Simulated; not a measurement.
**SrAlSi: what a set of calculations says**

Plane-wave DFT with scalar-relativistic PAW potentials. The crystal relaxes under PBE to P-6m2 with a = 4.269 Å, c = 4.741 Å, 24.94 Å³/atom. No spin polarisation. Whether it is the stable form of this composition wasn't checked.

```yaml
crystal:
  lattice:
    - [4.26892, 0.00000, 0.00000]
    - [-2.13446, 3.69699, 0.00000]
    - [0.00000, 0.00000, 4.74055]
  atoms:
    - { symbol: Sr, position: [0.00000, 0.00000, 0.00000] }
    - { symbol: Al, position: [0.66667, 0.33333, 0.50000] }
    - { symbol: Si, position: [0.33333, 0.66667, 0.50000] }
```

Each line comes from a run of its own, at the level named and at that level's relaxed cell.

- Compression. PBE: B0 = 48 GPa, B' = 4.1.
- Elasticity. PBE: B = 52, G = 38, E = 92 GPa, ν = 0.20 (Hill).
- Under pressure. PBE: at 90 GPa the volume is 51.1 % of its rest value, relaxed within the start's symmetry (group found there: P-6m2).

All values are for 0 K without zero-point motion.

Time and hardware: 16 of the runs behind this (inputs of 3 atoms) needed 14 s to 7.6 min of wall time each (median 42 s), on one thread (processor not recorded). The program was a development build.
